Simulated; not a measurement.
**What DFT gives for MgNi$_{3}$C**

```
CELL_PARAMETERS angstrom
3.86838 0.00000 0.00000
0.00000 3.86838 0.00000
0.00000 0.00000 3.86838
ATOMIC_POSITIONS crystal
Mg 0.00000 0.00000 0.00000
C 0.50000 0.50000 0.50000
Ni 0.00000 0.50000 0.50000
Ni 0.50000 0.00000 0.50000
Ni 0.50000 0.50000 0.00000
```

Single point with PBE, spin-orbit coupling. Cutoff 420 eV, PAW datasets, 9×9×9 Γ-centred k mesh, fermi-dirac filling (width 0.1 eV).

The state carries no moments; the state need not be the lowest.

Question: What does the stress say?

Answer: The pressure is -6.1 GPa (compression positive), so with the atoms held at these fractions the cell would first shrink.

Question: Is it stable against the elements?

Answer: -0.13 eV an atom against the elements' usual phases (free molecules for gases, crystals otherwise, with no correction for O₂ or N₂), so it is bound against them; other compounds may still compete. Relaxing would lower it.

Question: What happens at the Fermi level?

Answer: It is a metal, with about 4.6 states/eV a cell as the mean within 0.25 eV of the Fermi level, mostly Ni d (72 %) and C p (14 %).

Origin: a database entry at a rescaled volume. Caveats: the SCF threshold is loose for a stress.

Time and hardware: the run behind this (5 atoms in its input) took 4.1 min of wall time on 2 threads (processor not recorded). The program was a development build.
